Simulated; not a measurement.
## ZnPt under pressure

Computed with DFT PBEsol, scalar-relativistic, plane waves, PAW. Settings: 420 eV plane-wave cutoff, Γ-centred 14×14×12 mesh, Fermi-Dirac smearing of 0.15 eV. No spin polarisation. Phonons by linear response, acoustic sum rule imposed.

The cell, relaxed at this level:
```
Zn Pt
1.0
     2.83254    0.00000    0.00000
     0.00000    2.83254    0.00000
     0.00000    0.00000    3.48024
Zn Pt
1 1
Direct
  0.50000 0.50000 0.50000
  0.00000 0.00000 0.00000
```

In a metal, frequencies and elastic constants depend on the k mesh and the smearing, soft modes and shear constants most. Spin–orbit coupling is left out, which matters for heavy elements.

The cell is relaxed again at 2 and 6 GPa. How do volume, gap and optical modes at Γ (cm⁻¹, counted from the lowest optical one; a degenerate one stands once) change?

Results:

```tsv
	0 GPa	2 GPa	6 GPa
V/V0	1.000	0.990	0.973
gap (eV)	0.00	0.00	0.00
mode 1	159	164	172
mode 3	206	211	221
```

Cost: 3 timed runs behind this (PBEsol phonon) took 71 to 73 s of wall time each, on one thread of Arm Neoverse V2. Launch command: `dft run input.yaml --threads 1 --pin off --max-ram 3072MiB --backend cpu --events-out ev --progress --plain --runs-dir out`. The hosts were shared, and the program was a development build.
